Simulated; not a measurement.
CrN:

```
CELL_PARAMETERS angstrom
0.00000 2.19986 2.19986
2.19986 0.00000 2.19986
2.19986 2.19986 0.00000
ATOMIC_POSITIONS crystal
Cr 0.75000 0.75000 0.75000
N 0.00000 0.00000 0.00000
```

The cell comes from a database or a generator and needn't be the stable form of this composition.

Base run:

```yaml
Program: an electronic-structure code
Functional: PBE
Potentials_or_basis: built-in PAW
Cutoff: "420 eV (not typed: the program's choice for these potentials)"
k_mesh: 9 × 9 × 9
Occupations: fermi-dirac, width 0.05 eV
Spin: collinear spin, ferromagnetic start
Starting_moments: "[6.0, 0.0] μB"
Fixed_moment: 6 μB
```

Its results: pressure 100.2 GPa; site moments Cr +3.13; N +1.23 μB.

Task: The run is repeated on the same cell with these changes: fixed moment from 6 μB to 0.8 μB; moments at the start from [6.0, 0.0] to [0.8, 0.0]. What comes out?

Result: Pressure -10.2 GPa; site moments Cr +0.74; N -0.07 μB.

Caveats: the total moment is fixed, so each spin has its own Fermi level; a cell with one magnetic atom can't hold antiferromagnetic order, which such compounds often take; the thresholds are loose for stress; the pressure on the cell as given is tens of GPa (some runs).

Time and hardware: of two timed runs behind this (PBE single point; inputs of 2 atoms), the shorter needed 1.3 s of wall time and the longer 1.5 s, on 2 threads of Arm Neoverse V2. The hosts were shared, so the times are rough. The program was a development build.
